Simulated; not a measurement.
## Phonon dispersion of Gd$_{2}$O$_{3}$

Method: DFT PBE, scalar-relativistic, plane waves, PAW. Settings: 420 eV plane-wave cutoff, Γ-centred 6×6×4 mesh, Gaussian smearing of 0.02 eV. Collinear spin, site moments 6.8, 6.8, 0.0, 0.0, 0.0 μB. Phonons by linear response, acoustic sum rule imposed.

Equilibrium structure at this level:
```
CELL_PARAMETERS angstrom
3.74098 0.00000 0.00000
-1.87049 3.23979 0.00000
0.00000 0.00000 5.96318
ATOMIC_POSITIONS crystal
Gd 0.66667 0.33333 0.75109
Gd 0.33333 0.66667 0.24891
O 0.00000 0.00000 0.00000
O 0.66667 0.33333 0.35474
O 0.33333 0.66667 0.64526
```

It was relaxed at this level from a Materials Project cell. The q mesh is coarse, so values between its points are rough. The open f shell has no Hubbard U here.

Force constants from linear response on a 2×2×1 q mesh.

Q: Is the structure dynamically stable on the q mesh?

A: Yes, on this mesh: no mode is imaginary. Between the mesh points the interpolation dips to 8i cm⁻¹.

Q: Give the frequencies (cm⁻¹) at the zone-boundary points of high symmetry (interpolated where a point lies off the q mesh).

A:
```tsv
point	q	frequencies
M	0.500 0.000 0.000	74 99 105 108 150 205 206 232 302 309 360 389 452 526 542
K	0.333 0.333 0.000	72 102 102 133 133 183 238 238 268 346 346 420 494 494 502
A	0.000 0.000 0.500	61 61 84 84 111 133 188 188 393 393 419 431 459 459 506
L	0.500 0.000 0.500	75 109 110 111 135 198 230 235 278 330 358 360 452 506 572
H	0.333 0.333 0.500	105 105 126 134 134 154 270 270 271 304 304 399 503 503 515
```

Timing: the PBE phonon run behind this took 6.1 min (wall time) on one thread of AMD EPYC 9R45 (Zen 5), with a peak memory of 1.7 GiB. The command was `dft run input.yaml --threads 1 --pin off --max-ram 2560MiB --backend cpu --events-out ev --progress --plain --runs-dir out`. The host was shared, so the time is rough. The program was a development build.
